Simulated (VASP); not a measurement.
Here is a VASP 6.6.1 calculation.

Contents of INCAR:

```
PREC = Accurate
ENCUT = 520
EDIFF = 1E-6
ISMEAR = 1
SIGMA = 0.1
LREAL = False
LASPH = True
NELM = 150
ALGO = Normal
ISIF = 2
LWAVE = False
LCHARG = False
ISPIN = 2
MAGMOM = 1 1 0 0 0 0
LORBIT = 11
LMAXMIX = 4
GGA = PE
IVDW = 12
NBANDS = 36
AMIX = 0.2
BMIX = 1E-4
AMIX_MAG = 0.8
BMIX_MAG = 1E-4
ICORELEVEL = 1
KPAR = 2
```

File KPOINTS:

```
regular mesh
0
Gamma
  12 12 3
```

POSCAR

```
TaSe2                                   
1.0
    3.4279017172      0.0000000001      0.0000000000
   -1.7139508634      2.9686499715      0.0000000000
   -0.0000000000      0.0000000000     12.3569654217
  Ta              Se            
     2     4
Direct
     0.0000000000000000    0.0000000000000000    0.2500000000000000
     0.0000000000000000    0.0000000000000000    0.7500000000000000
     0.3333333300000021    0.6666666699999979    0.3858465638516359
     0.6666666699999979    0.3333333300000021    0.8858465638516358
     0.6666666699999979    0.3333333300000021    0.6141534361483642
     0.3333333300000021    0.6666666699999979    0.1141534361483641
```

File KPOINTS_OPT:

```
explicit points
96
Reciprocal
 0.0000000000  0.0000000000  0.0000000000 1
 0.0555555556  0.0000000000  0.0000000000 1
 0.1111111111  0.0000000000  0.0000000000 1
 0.1666666667  0.0000000000  0.0000000000 1
 0.2222222222  0.0000000000  0.0000000000 1
 0.2777777778  0.0000000000  0.0000000000 1
 0.3333333333  0.0000000000  0.0000000000 1
 0.3888888889  0.0000000000  0.0000000000 1
 0.4444444444  0.0000000000  0.0000000000 1
 0.5000000000  0.0000000000  0.0000000000 1
 0.5000000000  0.0000000000  0.0000000000 1
 0.4814814815  0.0370370370  0.0000000000 1
 0.4629629630  0.0740740741  0.0000000000 1
 0.4444444444  0.1111111111  0.0000000000 1
 0.4259259259  0.1481481481  0.0000000000 1
 0.4074074074  0.1851851852  0.0000000000 1
 0.3888888889  0.2222222222  0.0000000000 1
 0.3703703703  0.2592592592  0.0000000000 1
 0.3518518518  0.2962962963  0.0000000000 1
 0.3333333333  0.3333333333  0.0000000000 1
 0.3333333333  0.3333333333  0.0000000000 1
 0.2962962963  0.2962962963  0.0000000000 1
 0.2592592592  0.2592592592  0.0000000000 1
 0.2222222222  0.2222222222  0.0000000000 1
 0.1851851852  0.1851851852  0.0000000000 1
 0.1481481481  0.1481481481  0.0000000000 1
 0.1111111111  0.1111111111  0.0000000000 1
 0.0740740741  0.0740740741  0.0000000000 1
 0.0370370370  0.0370370370  0.0000000000 1
 0.0000000000  0.0000000000  0.0000000000 1
 0.0000000000  0.0000000000  0.0000000000 1
 0.0000000000  0.0000000000  0.0555555556 1
 0.0000000000  0.0000000000  0.1111111111 1
 0.0000000000  0.0000000000  0.1666666667 1
 0.0000000000  0.0000000000  0.2222222222 1
 0.0000000000  0.0000000000  0.2777777778 1
 0.0000000000  0.0000000000  0.3333333333 1
 0.0000000000  0.0000000000  0.3888888889 1
 0.0000000000  0.0000000000  0.4444444444 1
 0.0000000000  0.0000000000  0.5000000000 1
 0.0000000000  0.0000000000  0.5000000000 1
 0.0555555556  0.0000000000  0.5000000000 1
 0.1111111111  0.0000000000  0.5000000000 1
 0.1666666667  0.0000000000  0.5000000000 1
 0.2222222222  0.0000000000  0.5000000000 1
 0.2777777778  0.0000000000  0.5000000000 1
 0.3333333333  0.0000000000  0.5000000000 1
 0.3888888889  0.0000000000  0.5000000000 1
 0.4444444444  0.0000000000  0.5000000000 1
 0.5000000000  0.0000000000  0.5000000000 1
 0.5000000000  0.0000000000  0.5000000000 1
 0.4814814815  0.0370370370  0.5000000000 1
 0.4629629630  0.0740740741  0.5000000000 1
 0.4444444444  0.1111111111  0.5000000000 1
 0.4259259259  0.1481481481  0.5000000000 1
 0.4074074074  0.1851851852  0.5000000000 1
 0.3888888889  0.2222222222  0.5000000000 1
 0.3703703703  0.2592592592  0.5000000000 1
 0.3518518518  0.2962962963  0.5000000000 1
 0.3333333333  0.3333333333  0.5000000000 1
 0.3333333333  0.3333333333  0.5000000000 1
 0.2962962963  0.2962962963  0.5000000000 1
 0.2592592592  0.2592592592  0.5000000000 1
 0.2222222222  0.2222222222  0.5000000000 1
 0.1851851852  0.1851851852  0.5000000000 1
 0.1481481481  0.1481481481  0.5000000000 1
 0.1111111111  0.1111111111  0.5000000000 1
 0.0740740741  0.0740740741  0.5000000000 1
 0.0370370370  0.0370370370  0.5000000000 1
 0.0000000000  0.0000000000  0.5000000000 1
 0.5000000000  0.0000000000  0.5000000000 1
 0.5000000000  0.0000000000  0.4444444444 1
 0.5000000000  0.0000000000  0.3888888889 1
 0.5000000000  0.0000000000  0.3333333333 1
 0.5000000000  0.0000000000  0.2777777778 1
 0.5000000000  0.0000000000  0.2222222222 1
 0.5000000000  0.0000000000  0.1666666667 1
 0.5000000000  0.0000000000  0.1111111111 1
 0.5000000000  0.0000000000  0.0555555556 1
 0.5000000000  0.0000000000  0.0000000000 1
 0.3333333333  0.3333333333  0.0000000000 1
 0.3333333333  0.3333333333  0.0555555556 1
 0.3333333333  0.3333333333  0.1111111111 1
 0.3333333333  0.3333333333  0.1666666667 1
 0.3333333333  0.3333333333  0.2222222222 1
 0.3333333333  0.3333333333  0.2777777778 1
 0.3333333333  0.3333333333  0.3333333333 1
 0.3333333333  0.3333333333  0.3888888889 1
 0.3333333333  0.3333333333  0.4444444444 1
 0.3333333333  0.3333333333  0.5000000000 1
 0.0000000000  0.0000000000  0.0000000000 1
 0.0000000000  0.0000000000  0.5000000000 1
 0.3333333333  0.3333333333  0.5000000000 1
 0.3333333333  0.3333333333  0.0000000000 1
 0.5000000000  0.0000000000  0.5000000000 1
 0.5000000000  0.0000000000  0.0000000000 1
```

Potentials or basis: VASP PAW PBE potentials, release 64 (Ta_pv, Se).

Run with:

```console
$ cat potpaw_PBE.64/Ta_pv/POTCAR potpaw_PBE.64/Se/POTCAR > POTCAR
$ mpirun -np 2 vasp_std > vasp.out
```

(1) Estimate the band gap along the path.

(2) Predict the net moment.

(3) Predict the pressure.

(4) What does it give for the dispersion energy per atom?

Answers

(1) none (metal or under the smearing width).

(2) 0.00 μB per cell.

(3) 0.0 GPa.

(4) -0.465 eV.

Caveat: spin-orbit coupling is left out, which moves the levels of the heavy elements; pairwise dispersion overbinds metals, which lowers pressure and volume.

The PBE+D3(BJ) band structure behind this (6 atoms in its input) took 4.3 min on 2 MPI ranks of Intel Xeon 6975P-C (Granite Rapids). The host was shared, so the time is rough.
